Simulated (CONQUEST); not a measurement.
**BaTe under changes of volume**

One of the cells (39.652 Å³/atom); the others are scaled copies at fixed shape and fractional positions:

```
CELL_PARAMETERS angstrom
4.82247 0.00000 0.00000
0.00000 4.82247 0.00000
0.00000 0.00000 6.82000
ATOMIC_POSITIONS crystal
Ba 0.00000 0.00000 0.00000
Ba 0.50000 0.50000 0.50000
Te 0.00000 0.00000 0.50000
Te 0.50000 0.50000 0.00000
```

| Item | Value |
| --- | --- |
| Program | CONQUEST 1.3 |
| Functional | PBEsol |
| Potentials or basis | PseudoDojo NC PBEsol, DZP, grid of 48 × 48 × 64 points |
| k mesh | 6 × 6 × 4 |
| Occupations | fermi-dirac, width 0.05 eV |
| Spin | no spin polarisation |

```tsv
volume (Å³/atom)	energy over the lowest point (meV/atom)	pressure (GPa)	gap on the mesh (eV)
37.273	81.96	5.7	0.98
38.066	?	?	?
38.859	36.88	3.6	1.11
39.652	21.63	2.6	1.16
40.445	10.86	1.7	1.22
41.238	3.83	1.1	1.27
42.031	0.00	0.4	1.31
```

Problem. What does the run at 38.066 Å³/atom give?

Solution. Energy over the lowest point 56.90 meV/atom; pressure 4.5 GPa; gap on the mesh 1.05 eV.

Worked out: A Birch-Murnaghan fit of order 3 (a polynomial in V^(-2/3)) to the other rows has its minimum at 42.65 Å³/atom, just outside them, with B0 = V·E''(V) = 29 GPa and B' = 5.4. It gives 56.70 meV/atom at 38.066 Å³/atom, against the run's 56.90, and -dE/dV = 4.5 GPa, against 4.5. A parabola through the other rows of the gap, of slope 3.07 eV per unit of ln V there, gives 1.05 eV, against the run's 1.05.

Energies are extrapolated to zero smearing.

Caveats: spin-orbit coupling is left out, which moves the levels of the heavy elements; the basis of atomic orbitals isn't converged, which shifts pressures, moduli and gaps; the run breaks the cell's symmetry a little (some runs).

A mesh can miss the band edges.

Run times: 7 timed runs behind this (PBEsol equation of state) needed 47 to 51 s of wall time each (median 50 s), on one thread of Intel Xeon 6975P-C (Granite Rapids). Launch command: `OMP_NUM_THREADS=1 Conquest`. The hosts were shared with other jobs, which can slow a run.
